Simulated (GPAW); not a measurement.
# WN2 (R-3m) in GPAW: reference runs

Aim: a first look at WN2 with PBE, on the cell as given.

Program: GPAW 26.7.0. These are calculated values, not measurements. Logs are shortened: lines on timing, memory, paths and dates and some standing lists are left out, and cuts for length are marked. The log counts tension as positive stress, the text compression.

**1. Starting point**

Symmetry: R-3m, No. 166, trigonal system. The conventional cell has a = 2.890 Å, b = 2.890 Å, c = 16.400 Å, α = 90.00°, β = 90.00°, γ = 120.00°. W (site symmetry -3m) is surrounded by 6 W at 2.89 Å and 8 N at 2.90 to 3.06 Å. Around N (site symmetry 3m) lie 3 N at 1.70 Å.

**2. Single point, PBE**

Input file run.py:

```python
from ase import Atoms
from ase.dft.bandgap import bandgap
from ase.io import write
from ase.units import Bohr, GPa
from gpaw import GPAW, PW
from gpaw.elf import elf_from_dft_calculation

atoms = Atoms(['W', 'N', 'N'],
              cell=[[1.445, 0.834271139, 5.4666666667],
                    [-1.445, 0.834271139, 5.4666666667],
                    [0.0, -1.668542278, 5.4666666667]],
              scaled_positions=[[0.0, 0.0, 0.0],
                                [0.823, 0.823, 0.823],
                                [0.177, 0.177, 0.177]],
              pbc=True)

calc = GPAW(mode=PW(800),
            xc='PBE',
            kpts={'size': (11, 11, 11), 'gamma': True},
            occupations={'name': 'fermi-dirac', 'width': 0.05},
            nbands=24,
            convergence={'density': 1e-05, 'energy': 1e-05},
            maxiter=150,
            txt='gpaw.txt')
atoms.calc = calc
energy = atoms.get_potential_energy()
forces = atoms.get_forces()
stress = atoms.get_stress()
calc.write('gs.gpw')
write('result.traj', atoms)
print(f'Energy: {energy:.6f} eV')
print('Forces (eV/A):')
print(forces.round(4))
print('Stress (GPa):', (stress / GPa).round(3))
print('Fermi level:', round(calc.get_fermi_level(), 4), 'eV')
print(f'Gap: {bandgap(calc)[0]:.4f} eV, direct: {bandgap(calc, direct=True)[0]:.4f} eV')

# fields on the real-space grid
write('density.cube', atoms, data=calc.get_pseudo_density() * Bohr**3)
write('potential.cube', atoms, data=calc.get_electrostatic_potential())
write('elf.cube', atoms, data=elf_from_dft_calculation(calc).data)
```

Potentials or basis: GPAW PAW data sets (gpaw-data 1.2.1), pw.

The run is started by

```sh
$ OMP_NUM_THREADS=1 python run.py
```

gpaw.txt:

```text
__  _  _
 | _ |_)|_||  |
 |__||  | ||/\| - 26.7.0

Input parameters:
  mode=PW(ecut=800.0),
  convergence={'density': 1e-05, 'energy': 1e-05},
  kpts=MonkhorstPack(size=(11, 11, 11), gamma=True),
  maxiter=150,
  nbands=24,
  occupations=Occupations(name='fermi-dirac', width=0.05),
  xc=XC(name='PBE')

Diagonalizing LCAO Hamiltonian
Converting LCAO to pw mode

       N

       N

       W

Atoms  # Å, Bohr magnetons
|   | symbol |        x |         y |         z |    initial magnetic moments |
|---|--------|----------|-----------|-----------|-----------------------------|
| 0 |      W | 0.000000 |  0.000000 |  0.000000 | ( 0.0000,  0.0000,  0.0000) |
| 1 |      N | 0.000000 | -0.000000 | 13.497200 | ( 0.0000,  0.0000,  0.0000) |
| 2 |      N | 0.000000 |  0.000000 |  2.902800 | ( 0.0000,  0.0000,  0.0000) |

Unit cell  # Å
| periodic |         x |         y |        z |  lengths |    angles |
|----------|-----------|-----------|----------|----------|-----------|
|      yes |  1.445000 |  0.834271 | 5.466667 | 5.715635 | 29.288343 |
|      yes | -1.445000 |  0.834271 | 5.466667 | 5.715635 | 29.288343 |
|      yes |  0.000000 | -1.668542 | 5.466667 | 5.715635 | 29.288343 |

Number of symmetries: 12
Symmetry operations  # r_c * U_cc + t_c -> r_c
|    | kind |            matrix            |
|----|------|------------------------------|
|  0 |  E   |  1, 0, 0,  0, 1, 0,  0, 0, 1 |
|  1 |  σ   |  1, 0, 0,  0, 0, 1,  0, 1, 0 |
|  2 |  σ   |  0, 1, 0,  1, 0, 0,  0, 0, 1 |
|  3 |  C3  |  0, 1, 0,  0, 0, 1,  1, 0, 0 |
|  4 |  C3  |  0, 0, 1,  1, 0, 0,  0, 1, 0 |
|  5 |  σ   |  0, 0, 1,  0, 1, 0,  1, 0, 0 |
|  6 |  C2  |  0, 0,-1,  0,-1, 0, -1, 0, 0 |
|  7 |  S6  |  0, 0,-1, -1, 0, 0,  0,-1, 0 |
|  8 |  S6  |  0,-1, 0,  0, 0,-1, -1, 0, 0 |
|  9 |  C2  |  0,-1, 0, -1, 0, 0,  0, 0,-1 |
| 10 |  C2  | -1, 0, 0,  0, 0,-1,  0,-1, 0 |
| 11 |  i   | -1, 0, 0,  0,-1, 0,  0, 0,-1 |

BZ-sampling:
  Number of BZ points: 1331
  Number of IBZ points: 146

  Monkhorst-Pack size: [11, 11, 11]
  Monkhorst-Pack shift: [0, 0, 0]

K-points  # in reciprocal-cell coordinates
|     |                                coordinates |     weight |
|-----|--------------------------------------------|------------|
|   0 | (  0.00000000,   0.00000000,   0.00000000) | 0.00075131 |
|   1 | (  0.09090909,   0.00000000,  -0.09090909) | 0.00450789 |
|   2 | (  0.09090909,   0.00000000,   0.00000000) | 0.00450789 |
|   3 | (  0.09090909,   0.09090909,  -0.09090909) | 0.00450789 |
|   4 | (  0.09090909,   0.09090909,   0.00000000) | 0.00450789 |
|   5 | (  0.09090909,   0.09090909,   0.09090909) | 0.00150263 |
|   6 | (  0.18181818,  -0.09090909,  -0.09090909) | 0.00450789 |
|   7 | (  0.18181818,   0.00000000,  -0.18181818) | 0.00450789 |
|   8 | (  0.18181818,   0.00000000,  -0.09090909) | 0.00901578 |
|   9 | (  0.18181818,   0.00000000,   0.00000000) | 0.00450789 |
| ... |                                            |            |
| 145 | (  0.45454545,   0.45454545,   0.45454545) | 0.00150263 |

Plane wave coefficients: 2069
Cutoff: 800.0 eV

Spin-components: 1 (collinear spins)
Bands:           24
Projectors:      16
Spin-degeneracy: 2
Datatype:        complex128

Density:
  Valence electrons: 24.0
  Components: 1
  Grid points: [40 40 40]
  Charge: 0.0  # |e|

Potential:
  Grid points: [40 40 40]

species:
  W:
    name:    Tungsten
    Z:       74.0
    valence: 14
    core:    60
    charge:  0.0  # [|e|]
    compensation charges:
      type: gauss
      rc: 0.40  # [Å]
      lmax: 2
    cutoffs:
      filter: 2.36  # [Å]
      core: 3.02  # [Å]
    projectors
    | kind |    occ | energy [eV] | rcut [Å] |
    |------|--------|-------------|----------|
    |   5s |  2.000 |     -78.830 |    1.344 |
    |   6s |  2.000 |      -5.697 |    1.344 |
    |   5p |  6.000 |     -43.233 |    1.355 |
    |   6p |  0.000 |      -1.367 |    1.355 |
    |   5d |  4.000 |      -4.494 |    1.228 |
    |    d |        |      22.717 |    1.228 |

    Using partial waves for W as LCAO basis

  N:
    name:    Nitrogen
    Z:       7.0
    valence: 5
    core:    2
    charge:  0.0  # [|e|]
    compensation charges:
      type: gauss
      rc: 0.18  # [Å]
      lmax: 2
    cutoffs:
      filter: 1.11  # [Å]
      core: 0.96  # [Å]
    projectors
    | kind |    occ | energy [eV] | rcut [Å] |
    |------|--------|-------------|----------|
    |   2s |  2.000 |     -18.583 |    0.603 |
    |   2p |  3.000 |      -7.089 |    0.529 |
    |    s |        |       8.629 |    0.603 |
    |    p |        |      20.123 |    0.529 |
    |    d |        |       0.000 |    0.577 |

    Using partial waves for N as LCAO basis

Reference energy: -441735.114664  # eV

eigensolver:
  PPCG
  Converge bands: occupied
  niter=2

density mixing:
  MSR1-Mixer
  Pratt-step length: 0.05
  Maximum mixing coefficient: 0.75
  Old densities: 10
  SVD Regularization: 0.005
  Good broyden scale: 1.0
  Trust region scale: 1.0
  Backstep threshold: 4.0
  History deletion threshold: 6.0
  Fourier metric: weight=20.0, sigma=0.015

occupation numbers:
  Fermi-Dirac:
    width: 0.0500  # eV

poisson solver:
  ecut: 6400.0  # eV

xc functional:
[... 9 lines left out ...]
|iter     | |      energy | eigst |  dens |
|---------|-|-------------|-------|-------|
|iter:   1| |  -20.557487 | -0.13 |       |
|iter:   2| |  -20.449139 | -2.49 | -1.10 |
|iter:   3| |  -20.545854 | -1.84 | -1.14 |
|iter:   4| |  -20.030638 | -2.13 | -1.15 |
|iter:   5| |  -19.990594 | -3.58 | -1.69 |
|iter:   6| |  -19.991616 | -4.09 | -2.10 |
|iter:   7| |  -19.990762 | -4.96 | -2.47 |
|iter:   8| |  -19.990787 | -6.48 | -3.30 |
|iter:   9| |  -19.990794c| -7.19 | -3.81 |
|iter:  10| |  -19.990794c| -8.43c| -4.43 |
|iter:  11| |  -19.990794c| -9.10c| -5.30c|

Converged in 11 steps
Energy contributions relative to reference atoms: (reference = -441735.114664)

Energy contributions:
  Kinetic:          -8.159989
  Coulomb:           2.751478
  Zero:              0.102150
  External:          0.000000
  Xc:              -14.675323
  Entropy:          -0.018221
  Spinorbit:         0.000000
  ----------------------------
  Free energy:     -19.999905
  Extrapolated:    -19.990794

dipole moment: (0.000000, -0.000000, -61.047139)  # |e|*Ang

Fermi level: 8.210
Eigenvalues  # (at kpt = [0.000, 0.000, 0.000])
| band index |      eig [eV] | occ [0-2] |
|------------|---------------|-----------|
|          0 |       -66.085 |     2.000 |
|        ... |               |           |
|          5 |         0.059 |     2.000 |
|          6 |         1.913 |     2.000 |
|          7 |         2.971 |     2.000 |
|          8 |         2.971 |     2.000 |
|          9 |         3.797 |     2.000 |
|         10 |         7.201 |     2.000 |
[... 8 lines left out ...]
|         19 |        22.142 |     0.000 |
|         20 |        22.379 |     0.000 |
|        ... |               |           |
|         23 |        27.239 |     0.000 |

No gap
No difference between direct/indirect transitions

Forces  # eV/Ang
|        x |        y |        z |
|----------|----------|----------|
| -0.00000 |  0.00000 |  0.00000 |  # W    0
|  0.00000 |  0.00000 | -0.34108 |  # N    1
|  0.00000 | -0.00000 |  0.34108 |  # N    2

Stress tensor  # eV/Ang^3
|         x |         y |         z |
|-----------|-----------|-----------|
|  0.133328 | -0.000000 |  0.000000 |
| -0.000000 |  0.133328 | -0.000000 |
|  0.000000 | -0.000000 |  0.104103 |

# Writing to gs.gpw (mode='')
```

Run time: 6.4 min. Hardware: 1 thread of Arm Neoverse V2, shared host; peak memory 0.4 GiB.

What came out:

* Free energy: -19.9999 eV
* Pressure: -19.8 GPa
* Largest force: 0.341 eV/Å
* Band gap on the k mesh: none (metal or under the smearing width)

Forces in eV/Å, atoms in the order of the input:
```
W    0.000  0.000  0.000
N    0.000  0.000 -0.341
N    0.000  0.000  0.341
```

Stress tensor (GPa, compression positive):
```
-21.36   0.00   0.00
  0.00 -21.36   0.00
  0.00   0.00 -16.68
```

Levels at points of the mesh, in eV from the Fermi level:
| k point | band 8 | band 9 | band 10 | band 11 | band 12 | band 13 | band 14 | band 15 | band 16 | band 17 |
| --- | --- | --- | --- | --- | --- | --- | --- | --- | --- | --- |
| (0.00, 0.00, 0.00) | -5.24 | -5.24 | -4.41 | -1.01 | -0.25 | -0.25 | 1.94 | 2.27 | 2.27 | 2.32 |

Caveat: so large a pressure means that the cell lies far from this level's equilibrium, or that cutoff or potentials fall short; the program warned that so skewed a cell can give wrong results.
